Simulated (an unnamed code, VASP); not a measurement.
## BP in VASP and in the unnamed code

File INCAR:

```
SYSTEM = BP
  PREC = Accurate
  ENCUT = 520
  EDIFF = 1E-7
  ISMEAR = 0
  SIGMA = 0.1
  LREAL = .False.
  LASPH = .True.
  NELM = 100
  ALGO = Fast
  ISIF = 2
  LWAVE = .False.
  LCHARG = .False.
  GGA = PE
  NBANDS = 16
```

KPOINTS

```
regular mesh
0
Gamma
  6 6 4
  0 0 0
```

Contents of POSCAR:

```
BP
1.0
    3.1883156361      0.0000000000      0.0000000000
   -1.5941578181      2.7611623362      0.0000000000
    0.0000000000      0.0000000000      5.2900735300
B P
2 2
Direct
    0.6666666700      0.3333333300      0.5004073400
    0.3333333300      0.6666666700      0.0004073400
    0.6666666700      0.3333333300      0.8745926600
    0.3333333300      0.6666666700      0.3745926600
```

Input for the unnamed code:

```yaml
crystal:
  lattice:
    - [3.1883156361, 0.0, 0.0]
    - [-1.5941578181, 2.7611623362, 0.0]
    - [0.0, 0.0, 5.29007353]
  atoms:
    - { symbol: B, position: [0.66666667, 0.33333333, 0.50040734] }
    - { symbol: B, position: [0.33333333, 0.66666667, 0.00040734] }
    - { symbol: P, position: [0.66666667, 0.33333333, 0.87459266] }
    - { symbol: P, position: [0.33333333, 0.66666667, 0.37459266] }
basis:
  ecutwfc: 420
kpoints:
  mp_grid: { grid: [6, 6, 4] }
hamiltonian:
  xc: pbe
scf:
  occupations: { method: gaussian, width: 0.1 }
output:
  forces: true
  stress: true
  eigenvalues: true
```

Measurements of this composition are mostly on another form, of space group No. 216.

Alike in both runs: task single point; functional PBE; k mesh 6 × 6 × 4; occupations gaussian, width 0.1 eV; no spin polarisation.

|  | VASP | unnamed code |
| --- | --- | --- |
| version | VASP 6.6.1 | unnamed code |
| potentials or method | VASP PAW PBE potentials, release 64 (B, P) | scalar-relativistic, plane waves, PAW |
| plane-wave cutoff (eV) | 520 | 420 |
| valence electrons in the cell | 16 | 16 |

VASP gave:

```
gap on the k mesh at the Fermi level (eV)       : 1.02
least direct gap on the mesh (eV)               : 2.74
pressure (GPa)                                  : 1.5
largest component of the traceless stress (GPa) : 0.40
rms of the force components (eV/Å)              : 0.006
```

Problem. What did the unnamed code give for the same quantities?

Solution. gap on the k mesh at the Fermi level (eV): 1.03; least direct gap on the mesh (eV): 2.74; pressure (GPa): 1.8; largest component of the traceless stress (GPa): 0.39; rms of the force components (eV/Å): 0.005.

Atom by atom the forces differ by 0.001 eV/Å (rms over components). With one functional, cell and mesh, what is left measures potentials, basis and numerics.

A k mesh can miss the band edges.

Time and hardware:

- unnamed code: 0.48 s of wall time on 4 threads of an Intel Xeon 6975P-C (Granite Rapids), started by `dft run input.yaml --threads 4 --pin off --max-ram 8192MiB --backend cpu --events-out ev --progress --plain --runs-dir out`.

Each time is that of a single run on a host shared with other jobs, which can slow it. A run may also have computed things that aren't shown. The unnamed code was a development build.
